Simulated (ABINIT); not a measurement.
The system is Mg2Ge.

```
Ge Mg
1.0
     0.00000    3.18900    3.18900
     3.18900    0.00000    3.18900
     3.18900    3.18900    0.00000
Ge Mg
1 2
Direct
  0.00000 0.00000 0.00000
  0.75000 0.75000 0.75000
  0.25000 0.25000 0.25000
```

Base run:

| Quantity | Value |
| --- | --- |
| Program | ABINIT 10.8.3 (patched build) |
| Functional | PBE |
| Potentials or basis | JTH PAW PBE v2.0 |
| Cutoff | 599 eV |
| k mesh | 7 × 7 × 7 |
| Occupations | fermi-dirac, width 0.05 eV |
| Spin | spin-orbit coupling, no magnetisation |

Its results: band gap on the k mesh 0.22 eV, indirect (least direct gap 0.99 eV); pressure 0.8 GPa.

Problem. The run is repeated on the same cell with these changes: spin from spin-orbit coupling, no magnetisation to no spin polarisation. What comes out?

Solution. Band gap on the k mesh 0.29 eV, indirect (least direct gap 1.05 eV); pressure 0.8 GPa.

Spin-orbit coupling splits the band edges, which narrows the gap.

Caveats: the mesh misses the band edges, which the band path finds closer together.

Wall times with 3 atoms in the input: PBE band structure, 3.2 min; PBE band structure with spin-orbit coupling, 16 min. They ran on one thread of Arm Neoverse V1. Launch command: `abinit run.abi > log 2>&1`. Each time covers all that its run computed. The hosts were shared, so the times are rough.
